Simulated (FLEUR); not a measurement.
# LuN (Fm-3m) in FLEUR: a series of runs

The runs below take LuN through equation of state, with PBEsol.

All numbers are computed with FLEUR MaX-R8.1 (later development tree); they aren't measurements. Logs are shortened: lines on timing, memory, paths and dates and some standing lists are left out, and cuts for length are marked.

## (1) The crystal as given

Symmetry: Fm-3m, No. 225, cubic system. Conventional cell: a = 4.766 Å, b = 4.766 Å, c = 4.766 Å, α = 90.00°, β = 90.00°, γ = 90.00°. Lu (site symmetry m-3m) is surrounded by 6 N at 2.38 Å. Around N (site symmetry m-3m) lie 6 Lu at 2.38 Å.

## (2) Equation of state, PBEsol, 12.72 Å³/atom (volume scaled by 0.94)

Contents of inp.xml:

```xml
<?xml version="1.0" encoding="UTF-8" standalone="no"?>
<fleurInput fleurInputVersion="0.39">
   <comment>
      LuN                                                                                                 
   </comment>
   <calculationSetup>
      <cutoffs Kmax="4.65" Gmax="14.4" GmaxXC="14.4" numbands="0"/>
      <scfLoop itmax="60" minDistance="0.00001" maxIterBroyd="15" imix="Anderson" alpha="0.05" precondParam="0.0" spinf="2.0" sdNocoIR="T"/>
      <coreElectrons ctail="T" frcor="F" kcrel="0" coretail_lmax="0"/>
      <xcFunctional name="PBEs" relativisticCorrections="F"/>
      <magnetism jspins="1"/>
      <soc l_soc="F" theta="0.0" phi="0.0" spav="F"/>
      <expertModes spex="0" secvar="F"/>
      <geometryOptimization l_f="F" forcealpha="1.0" forcemix="BFGS" epsdisp="0.00001" epsforce="0.00001"/>
      <ldaU l_linMix="F" mixParam="0.05" spinf="1.0"/>
   </calculationSetup>
   <cell>
      <bzIntegration valenceElectrons="30.0" mode="hist" fermiSmearingEnergy="0.00183747">
         <kPointListSelection listName="default-1"/>
         <!-- k-points included here -->
         <xi:include xmlns:xi="http://www.w3.org/2001/XInclude" href="kpts.xml"> </xi:include>
      </bzIntegration>
      <!-- symmetry operations included here -->
      <xi:include xmlns:xi="http://www.w3.org/2001/XInclude" href="sym.xml"> </xi:include>
      <bulkLattice scale="0.9795861087">
         <bravaisMatrix>
            <row-1>    0.0000000000000000     4.5032173549217998     4.5032173549217998</row-1>
            <row-2>    4.5032173549217998     0.0000000000000000     4.5032173549217998</row-2>
            <row-3>    4.5032173549217998     4.5032173549217998     0.0000000000000000</row-3>
         </bravaisMatrix>
      </bulkLattice>
   </cell>
   <atomSpecies>
      <species name="Lutetium (Lu)" element="Lu" atomicNumber="71">
         <mtSphere radius="2.5" gridPoints="853" logIncrement="0.016"/>
         <atomicCutoffs lmax="10" lnonsphr="10"/>
         <electronConfig flipSpins="F">
            <coreConfig>(1s1/2) (2s1/2) (2p1/2) (2p3/2) (3s1/2) (3p1/2) (3p3/2) (4s1/2) (3d3/2) (3d5/2) (4p1/2) (4p3/2) (4d3/2) (4d5/2)</coreConfig>
            <valenceConfig>(5s1/2) (5p1/2) (5p3/2) (6s1/2) (4f5/2) (4f7/2) (5d3/2) (5d5/2)</valenceConfig>
            <stateOccupation state="(5d3/2)" spinUp="0.200000" spinDown="0.200000"/>
            <stateOccupation state="(5d5/2)" spinUp="0.300000" spinDown="0.300000"/>
         </electronConfig>
         <energyParameters s="6" p="6" d="5" f="4"/>
         <lo type="SCLO" l="0" n="5" eDeriv="0"/>
         <lo type="SCLO" l="1" n="5" eDeriv="0"/>
         <lo type="SCLO" l="2" n="5" eDeriv="2"/>
         <lo type="SCLO" l="3" n="4" eDeriv="2"/>
      </species>
      <species name="Nitrogen (N)" element="N" atomicNumber="7">
         <mtSphere radius="1.55" gridPoints="527" logIncrement="0.02"/>
         <atomicCutoffs lmax="8" lnonsphr="8"/>
         <electronConfig flipSpins="F">
            <coreConfig>(1s1/2)</coreConfig>
            <valenceConfig>(2s1/2) (2p1/2) (2p3/2)</valenceConfig>
            <stateOccupation state="(2p1/2)" spinUp="0.500000" spinDown="0.500000"/>
            <stateOccupation state="(2p3/2)" spinUp="1.000000" spinDown="1.000000"/>
         </electronConfig>
         <energyParameters s="2" p="2" d="3" f="4"/>
         <lo type="SCLO" l="0" n="2" eDeriv="2"/>
         <lo type="SCLO" l="1" n="2" eDeriv="2"/>
         <lo type="SCLO" l="2" n="3" eDeriv="2"/>
      </species>
   </atomSpecies>
   <atomGroups>
      <atomGroup species="Lutetium (Lu)">
         <relPos label="                   1">.0000000000 .0000000000 .0000000000</relPos>
         <force calculate="T" relaxXYZ="TTT"/>
      </atomGroup>
      <atomGroup species="Nitrogen (N)">
         <relPos label="                   2">1.000/2.000 1.000/2.000 1.000/2.000</relPos>
         <force calculate="T" relaxXYZ="TTT"/>
      </atomGroup>
   </atomGroups>
   <output dos="F" band="F" slice="F">
      <checks vchk="F" cdinf="F"/>
      <bandDOS minEnergy="-.5*Htr" maxEnergy="0.5*Htr" sigma="0.015" storeEVData="T"/>
      <vacuumDOS vacdos="F" integ="F" star="F" nstars="0" locx1="0.0" locy1="0.0" locx2="0.0" locy2="0.0" nstm="0" tworkf="0.0"/>
      <unfoldingBand unfoldBand="F" supercellX="1" supercellY="1" supercellZ="1"/>
      <plotting iplot="0" polar="F">
         <plot TwoD="T" vec1="  1.0  0.0  0.0" vec2="  0.0  1.0  0.0" vec3="  0.0  0.0  1.0" zero="  0.0  0.0  0.0" file="plot"/>
      </plotting>
      <chargeDensitySlicing numkpt="0" minEigenval="0.0" maxEigenval="0.0" nnne="0" pallst="F"/>
      <specialOutput eonly="F"/>
      <moessbauerParams electricFieldGradient="T" isomerShift="T" coreHyperfine="T" valenceHyperfine="T"/>
      <magneticCircularDichroism mcd="F" energyLo="-10.0" energyUp="0.0"/>
   </output>
  <!-- We include the file relax.xml here to enable relaxations (see documentation) -->
  <xi:include xmlns:xi="http://www.w3.org/2001/XInclude" href="relax.xml"> <xi:fallback/> </xi:include>
</fleurInput>
```

Potentials or basis: all-electron, FLAPW.

Started as:

```
$ inpgen -f crystal.txt -profile fastHighL
$ # inp.xml edited to the form shown
$ fleur_MPI
```

The program printed:

```text
Welcome to FLEUR        (www.flapw.de)
      MaX-Release 8.1          (www.max-centre.eu)

 ========== k-point set info ==========
 Selected k-point list: default-1
 k-point list type: mesh
 10 x 10 x 10
 Number of k points: 47

 ------------Calculation Setup---------------------------
 Number of MPI-tasks      :            1
 Number of PE/node        :            1
 Number of OMP-threads    :            1
 Most efficient MPI parallelization for:
           1          47
 Additional eigenvalue parallelization possible
 Number of basis functions:          359
 Approximate size of matrices (H+S) per k-point:         0.002 GB
 --------------------------------------------------------
 Iteration:     1   Distance:      26.98305251 me/bohr^3
 Iteration:     2   Distance:      22.08425355 me/bohr^3
 Iteration:     3   Distance:       8.63003213 me/bohr^3
 Iteration:     4   Distance:       6.78587431 me/bohr^3
 Iteration:     5   Distance:       6.00083365 me/bohr^3
 Iteration:     6   Distance:       0.53755106 me/bohr^3
 Iteration:     7   Distance:       0.45936469 me/bohr^3
 Iteration:     8   Distance:       0.14247647 me/bohr^3
 Iteration:     9   Distance:       0.12838845 me/bohr^3
 Iteration:    10   Distance:       0.03543217 me/bohr^3
 Iteration:    11   Distance:       0.02702769 me/bohr^3
 Iteration:    12   Distance:       0.00321711 me/bohr^3
 Iteration:    13   Distance:       0.00094564 me/bohr^3
 Iteration:    14   Distance:       0.00007047 me/bohr^3
 Iteration:    15   Distance:       0.00001578 me/bohr^3
 Iteration:    16   Distance:       0.00001241 me/bohr^3
 Iteration:    17   Distance:       0.00000422 me/bohr^3

 ********************************************************************
 Run finished successfully
 Stop message:
   all done
 ********************************************************************
```

It took 44 s on 1 thread of Arm Neoverse V2, shared host; peak memory 0.07 GiB.

Results:

```
Free energy                                           : -398140.4443 eV
Band gap on the k mesh                                : none (metal or under the smearing width)
Valence electrons inside the program's atomic spheres : Lu 22.94; N 3.76 (radii Lu 2.5, N 1.55 bohr)
```

## (3) Equation of state, PBEsol, 12.99 Å³/atom (volume scaled by 0.96)

Changes to inp.xml since step 2:

```diff
@@ -24,3 +24,3 @@
       <xi:include xmlns:xi="http://www.w3.org/2001/XInclude" href="sym.xml"> </xi:include>
-      <bulkLattice scale="0.9795861087">
+      <bulkLattice scale="0.9864848297">
          <bravaisMatrix>
```

Potentials or basis: all-electron, FLAPW.

Started as:

```
$ inpgen -f crystal.txt -profile fastHighL
$ # inp.xml edited to the form shown
$ fleur_MPI
```

Wall time 41 s (1 thread of Arm Neoverse V2, shared host); peak memory 0.07 GiB.

Results (log left out):

```
Free energy                                           : -398140.4510 eV
Band gap on the k mesh                                : none (metal or under the smearing width)
Valence electrons inside the program's atomic spheres : Lu 22.91; N 3.75 (radii Lu 2.5, N 1.55 bohr)
```

## (4) Equation of state, PBEsol, 13.26 Å³/atom (volume scaled by 0.98)

Changes to inp.xml since step 3:

```diff
@@ -24,3 +24,3 @@
       <xi:include xmlns:xi="http://www.w3.org/2001/XInclude" href="sym.xml"> </xi:include>
-      <bulkLattice scale="0.9864848297">
+      <bulkLattice scale="0.9932883884">
          <bravaisMatrix>
```

Started as:

```
$ inpgen -f crystal.txt -profile fastHighL
$ # inp.xml edited to the form shown
$ fleur_MPI
```

Wall time 42 s (1 thread of Arm Neoverse V2, shared host); peak memory 0.07 GiB.

The run converged. Its results:

```yaml
Free_energy: -398140.4446 eV
Band_gap_on_the_k_mesh: none (metal or under the smearing width)
Valence_electrons_inside_the_program's_atomic_spheres: Lu 22.87; N 3.74 (radii Lu 2.5, N 1.55 bohr)
```

## (5) Equation of state, PBEsol, 13.53 Å³/atom

Changes to inp.xml since step 4:

```diff
@@ -24,3 +24,3 @@
       <xi:include xmlns:xi="http://www.w3.org/2001/XInclude" href="sym.xml"> </xi:include>
-      <bulkLattice scale="0.9932883884">
+      <bulkLattice scale="1.0000000000">
          <bravaisMatrix>
```

Started as:

```
$ inpgen -f crystal.txt -profile fastHighL
$ # inp.xml edited to the form shown
$ fleur_MPI
```

Wall time 42 s (1 thread of Arm Neoverse V2, shared host); peak memory 0.07 GiB.

Results (log left out):

- Free energy: -398140.4268 eV
- Band gap on the k mesh: none (metal or under the smearing width)
- Valence electrons inside the program's atomic spheres: Lu 22.84; N 3.72 (radii Lu 2.5, N 1.55 bohr)

## (6) Equation of state, PBEsol, 13.80 Å³/atom (volume scaled by 1.02)

Changes to inp.xml since step 5:

```diff
@@ -24,3 +24,3 @@
       <xi:include xmlns:xi="http://www.w3.org/2001/XInclude" href="sym.xml"> </xi:include>
-      <bulkLattice scale="1.0000000000">
+      <bulkLattice scale="1.0066227096">
          <bravaisMatrix>
```

Potentials or basis: all-electron, FLAPW.

Started as:

```
$ inpgen -f crystal.txt -profile fastHighL
$ # inp.xml edited to the form shown
$ fleur_MPI
```

Wall time 43 s (1 thread of Arm Neoverse V2, shared host); peak memory 0.07 GiB.

The run converged. Its results:

* Free energy: -398140.3986 eV
* Band gap on the k mesh: none (metal or under the smearing width)
* Valence electrons inside the program's atomic spheres: Lu 22.81; N 3.71 (radii Lu 2.5, N 1.55 bohr)

## (7) Equation of state, PBEsol, 14.07 Å³/atom (volume scaled by 1.04)

Changes to inp.xml since step 6:

```diff
@@ -24,3 +24,3 @@
       <xi:include xmlns:xi="http://www.w3.org/2001/XInclude" href="sym.xml"> </xi:include>
-      <bulkLattice scale="1.0066227096">
+      <bulkLattice scale="1.0131594038">
          <bravaisMatrix>
```

Started as:

```
$ inpgen -f crystal.txt -profile fastHighL
$ # inp.xml edited to the form shown
$ fleur_MPI
```

It took 45 s on 1 thread of Arm Neoverse V2, shared host; peak memory 0.07 GiB.

The run converged. Its results:

| Property | Result |
| --- | --- |
| Free energy | -398140.3607 eV |
| Band gap on the k mesh | none (metal or under the smearing width) |
| Valence electrons inside the program's atomic spheres | Lu 22.78; N 3.70 (radii Lu 2.5, N 1.55 bohr) |

## (8) Equation of state, PBEsol, 14.34 Å³/atom (volume scaled by 1.06)

Changes to inp.xml since step 7:

```diff
@@ -24,3 +24,3 @@
       <xi:include xmlns:xi="http://www.w3.org/2001/XInclude" href="sym.xml"> </xi:include>
-      <bulkLattice scale="1.0131594038">
+      <bulkLattice scale="1.0196128224">
          <bravaisMatrix>
```

Started as:

```
$ inpgen -f crystal.txt -profile fastHighL
$ # inp.xml edited to the form shown
$ fleur_MPI
```

Wall time 46 s (1 thread of Arm Neoverse V2, shared host); peak memory 0.07 GiB.

Results (log left out):

```
Free energy                                           : -398140.3143 eV
Band gap on the k mesh                                : 0.01 eV, indirect (least direct gap 0.69 eV)
Valence electrons inside the program's atomic spheres : Lu 22.75; N 3.69 (radii Lu 2.5, N 1.55 bohr)
```

Caveat: spin-orbit coupling is left out, which moves the levels of the heavy elements.

## (9) Equation of state, PBEsol

Potentials or basis: all-electron, FLAPW.

This step only gathers the single runs of the series.

What came out:

- Equilibrium volume: 12.99 Å³/atom
- Bulk modulus: 183 GPa
- Pressure derivative of the bulk modulus: 3.9

Energy against volume, from the lowest point:
| volume (Å³/atom) | energy (meV/atom) |
| --- | --- |
| 12.720 | 3.38 |
| 12.991 | 0.00 |
| 13.262 | 3.20 |
| 13.532 | 12.09 |
| 13.803 | 26.22 |
| 14.074 | 45.16 |
| 14.344 | 68.35 |
